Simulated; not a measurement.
# InGaO3 (database structure): how the settings move a single-point run

Aim: see which settings change the result for InGaO3 (database structure), by how much, and at what cost.

Program: an electronic-structure code. Level of theory: reference: DFT PBE, plane waves, PAW, scalar-relativistic, no spin polarisation. These are calculated values, not measurements.

## Step 1: The system as given

It takes space group P6_3/mmc (No. 194, hexagonal). The conventional cell has a = 3.281 Å, b = 3.281 Å, c = 11.934 Å, α = 90.00°, β = 90.00°, γ = 120.00°. O (site symmetry 3m) is surrounded by 1 Ga at 1.96 Å and 3 In at 2.15 to 2.16 Å. O (site symmetry -6m2) is surrounded by 3 Ga at 1.89 Å. Ga (site symmetry -6m2) has 5 O at 1.89 to 1.96 Å as nearest neighbours. In (site symmetry -3m) is surrounded by 6 O at 2.15 to 2.16 Å.

Structure file:

```xyz
10
Lattice="1.6405 2.8414 0.0000 -1.6405 2.8414 0.0000 0.0000 0.0000 11.9336" Properties=species:S:1:pos:R:3 pbc="T T T"
O    -0.0002    1.8944    1.0275
O    -0.0002    3.7885    6.9943
O    -0.0002    1.8944    4.9393
O     0.0000    3.7888   10.9061
O     0.0000    0.0000    2.9834
O     0.0000    0.0000    8.9502
Ga   -0.0002    1.8944    2.9834
Ga   -0.0002    3.7885    8.9502
In    0.0000    0.0000    0.0000
In    0.0000    0.0000    5.9668
```

## Step 2: Baseline

The input, input.yaml:

```yaml
crystal:
  lattice:
    - [1.640512, 2.841446, 0.0]
    - [-1.640512, 2.841446, 0.0]
    - [0.0, 0.0, 11.933611]
  atoms:
    - { symbol: O, position: [0.3333, 0.3334, 0.0861] }
    - { symbol: O, position: [0.6666, 0.6667, 0.5861] }
    - { symbol: O, position: [0.3333, 0.3334, 0.4139] }
    - { symbol: O, position: [0.6667, 0.6667, 0.9139] }
    - { symbol: O, position: [0.0, 0.0, 0.25] }
    - { symbol: O, position: [0.0, 0.0, 0.75] }
    - { symbol: Ga, position: [0.3333, 0.3334, 0.25] }
    - { symbol: Ga, position: [0.6666, 0.6667, 0.75] }
    - { symbol: In, position: [0.0, 0.0, 0.0] }
    - { symbol: In, position: [0.0, 0.0, 0.5] }
  symmetry: { tolerance: 0.0003 }
kpoints:
  mp_grid: { grid: [6, 6, 2], shift: [0, 0, 0] }
magnetization:
  spin_polarized: false
scf:
  occupations: { method: fermi_dirac }
hamiltonian:
  pseudopotentials: { kind: paw }
  xc: pbe
basis:
  ecutwfc: 420
output:
  forces: true
  stress: true
  eigenvalues: true
  write_density: true
  write_potential: true
  elf: true
  volumetric_format: npy
```

Run with:

```
> dft run input.yaml --threads 1 --pin off --max-ram 2560MiB --backend cpu --events-out ev --progress --plain --runs-dir out
```

The program printed (excerpt; [...] marks lines left out):

```text
Warning: the atoms were moved onto the symmetric positions of the space group found under crystal.symmetry.tolerance 3.0e-4 (fractional; no operation is sought that the atoms, as they stand in a round, miss by more than twice it, and no atom is moved by as much as it), and the run uses [...]
Warning: RAYON_NUM_THREADS=1 ignored (pool sized by the plan → 1); use --threads N
[...]
Pseudopotentials: kind: paw
Pseudopotential: O, paw, valence charge 6, recommended cutoff 420 eV (normal), O.paw
Pseudopotential: Ga, paw, valence charge 13, recommended cutoff 420 eV (normal), Ga.paw
Pseudopotential: In, paw, valence charge 13, recommended cutoff 420 eV (normal), In.paw
Functional definition: PBE
[...]
Crystal: 10 atoms, lattice volume = 111.255 Å³
Basis set: ecut = 420 eV, 2199 PW (Γ), exchange–correlation on 48×48×160 points (8 copies of the dense FFT grid, shifted against one another)
Bands: 54, of which v1, the nominal top of the filled ones, is band 44 counted from 1 (43 counted from 0)
Symmetry: 24 space group operations
Space group: P63/mmc (ITA 194), of the structure as read, at distance tolerance 1.4e-3 Å
k-points: 14 of 72
[...]
SCF iter   1: F=—  HF=-22168.031896 eV  |F-HF|=—  |Δ(HF+E_count)|=         —  Δρ=1.57e-3  dr2=3.76e-3  ethr=1.77e-3  ⟨swp⟩=6.3  Hψ=2823  notcnv=0  defer=4
[...]
SCF iter   7: F=-22168.032197 eV  HF=-22168.032197 eV  |F-HF|=1.83e-8  |Δ(HF+E_count)|=   1.56e-7  Δρ=4.15e-6  dr2=1.34e-8  ethr=1.14e-10  ⟨swp⟩=12.9  Hψ=5266  notcnv=0
[...]
SCF converged after 7 iterations
Free energy (F): -22168.032197 eV
[...]
E sigma→0 (E₀):  -22168.032185 eV
Entropy (-TS):   -0.000022 eV (-0.002 meV/atom)
Fermi energy:    10.488586 eV
[...]
--- Forces (eV/Å), atoms counted from 1 ---
  atom   1  O     -0.00000000    -0.00000000     0.48702386
  atom   2  O     -0.00000000    -0.00000000     0.48702386
  atom   3  O     -0.00000000    -0.00000000    -0.48702386
  atom   4  O      0.00000000    -0.00000000    -0.48702386
  atom   5  O     -0.00000000     0.00000000    -0.00000000
  atom   6  O      0.00000000     0.00000000     0.00000000
  atom   7  Ga     0.00000000     0.00000000     0.00000000
  atom   8  Ga     0.00000000     0.00000000    -0.00000000
[...]
--- Stress (GPa, compression-positive) ---
       15.860884      -0.000000       0.000000
       -0.000000      15.860884       0.000000
        0.000000       0.000000      12.918811
  P = ⅓ Tr σ = 14.8802 GPa (148.802 kbar)
--- Band table (eV; the first three rows and the last of 14) ---
[...]
```

Run time: 7.5 s. Hardware: 1 thread, shared host; peak memory 0.4 GiB.

## Step 3: Changed: lower_state_search standard, eigensolver.kind davidson

Changes to input.yaml since step 2:

```diff
@@ -23,2 +23,4 @@
   occupations: { method: fermi_dirac }
+  lower_state_search: standard
+  eigensolver: { kind: davidson }
 hamiltonian:
@@ -32,5 +34 @@
   eigenvalues: true
-  write_density: true
-  write_potential: true
-  elf: true
-  volumetric_format: npy
```

Run with:

```
> dft run input.yaml --threads 1 --pin off --max-ram 2560MiB --backend cpu --events-out ev --progress --plain --runs-dir out
```

The program printed (excerpt; [...] marks lines left out):

```text
Warning: the atoms were moved onto the symmetric positions of the space group found under crystal.symmetry.tolerance 3.0e-4 (fractional; no operation is sought that the atoms, as they stand in a round, miss by more than twice it, and no atom is moved by as much as it), and the run uses [...]
Warning: RAYON_NUM_THREADS=1 ignored (pool sized by the plan → 1); use --threads N
[...]
[... 5 set-up lines as earlier in the session ...]
[...]
Crystal: 10 atoms, lattice volume = 111.255 Å³
Basis set: ecut = 420 eV, 2199 PW (Γ), exchange–correlation on 48×48×160 points (8 copies of the dense FFT grid, shifted against one another)
Bands: 54, of which v1, the nominal top of the filled ones, is band 44 counted from 1 (43 counted from 0)
[... 1 set-up line as earlier in the session ...]
[...]
SCF iter   7: F=-22168.032197 eV  HF=-22168.032197 eV  |F-HF|=3.42e-8  |Δ(HF+E_count)|=   3.13e-8  Δρ=5.10e-6  dr2=2.36e-8  ethr=7.72e-10  ⟨swp⟩=3.1  Hψ=1589  notcnv=0
[...]
SCF converged after 7 iterations
Free energy (F): -22168.032197 eV
[...]
E sigma→0 (E₀):  -22168.032185 eV
Entropy (-TS):   -0.000022 eV (-0.002 meV/atom)
Fermi energy:    10.488615 eV
[...]
--- Forces (eV/Å), atoms counted from 1 ---
  atom   1  O     -0.00000000    -0.00000000     0.48701166
  atom   2  O      0.00000000    -0.00000000     0.48701166
  atom   3  O     -0.00000000     0.00000000    -0.48701166
  atom   4  O     -0.00000000     0.00000000    -0.48701166
  atom   5  O     -0.00000000     0.00000000    -0.00000000
  atom   6  O      0.00000000     0.00000000     0.00000000
  atom   7  Ga    -0.00000000    -0.00000000     0.00000000
  atom   8  Ga     0.00000000     0.00000000    -0.00000000
[...]
--- Stress (GPa, compression-positive) ---
       15.860866      -0.000000      -0.000000
       -0.000000      15.860866      -0.000000
       -0.000000       0.000000      12.919038
  P = ⅓ Tr σ = 14.8803 GPa (148.803 kbar)
--- Band table (eV; the first three rows and the last of 14) ---
[...]
```

Run time: 9 s. Hardware: 1 thread, shared host; peak memory 0.4 GiB.

The changed input (search for lower states and solver) leaves the energy the same to the digits printed.

## Step 4: Variant: symmetry.detect false, tolerance left out

Changes to input.yaml since step 2:

```diff
@@ -16,3 +16,3 @@
     - { symbol: In, position: [0.0, 0.0, 0.5] }
-  symmetry: { tolerance: 0.0003 }
+  symmetry: { detect: false }
 kpoints:
@@ -32,5 +32 @@
   eigenvalues: true
-  write_density: true
-  write_potential: true
-  elf: true
-  volumetric_format: npy
```

Run with:

```
> dft run input.yaml --threads 1 --pin off --max-ram 2560MiB --backend cpu --events-out ev --progress --plain --runs-dir out
```

The program printed (excerpt; [...] marks lines left out):

```text
Warning: RAYON_NUM_THREADS=1 ignored (pool sized by the plan → 1); use --threads N
[...]
[... 5 set-up lines as earlier in the session ...]
[...]
Crystal: 10 atoms, lattice volume = 111.255 Å³
Basis set: ecut = 420 eV, 2199 PW (Γ), exchange–correlation on 48×48×160 points (8 copies of the dense FFT grid, shifted against one another)
Bands: 54, of which v1, the nominal top of the filled ones, is band 44 counted from 1 (43 counted from 0)
Symmetry: 1 space group operations
k-points: 40 of 72 (time reversal used)
[...]
SCF converged after 7 iterations
Free energy (F): -22168.032196 eV
[...]
E sigma→0 (E₀):  -22168.032184 eV
Entropy (-TS):   -0.000022 eV (-0.002 meV/atom)
Fermi energy:    10.488586 eV
[...]
--- Forces (eV/Å), atoms counted from 1 ---
  atom   1  O      0.00140016    -0.00069998     0.48702083
  atom   2  O      0.00130829     0.00084622     0.48702339
  atom   3  O      0.00131210    -0.00085244    -0.48702104
  atom   4  O     -0.00018157    -0.00173422    -0.48702145
  atom   5  O     -0.00277566     0.00157763    -0.00000089
  atom   6  O     -0.00255994    -0.00116450    -0.00000002
  atom   7  Ga     0.00233679    -0.00133488    -0.00000159
  atom   8  Ga     0.00242898     0.00150317    -0.00000078
[...]
--- Stress (GPa, compression-positive) ---
       15.864191      -0.001535       0.001030
       -0.001535      15.857580       0.001784
        0.001030       0.001784      12.918783
  P = ⅓ Tr σ = 14.8802 GPa (148.802 kbar)
--- Band table (eV; the first three rows and the last of 40) ---
[...]
```

It took 22 s on 1 thread of an Arm CPU, shared host; peak memory 0.44 GiB.

Same state: the changed use of symmetry leaves the energy within 0.5 meV/atom.

(Continued in part 2 of 2.)
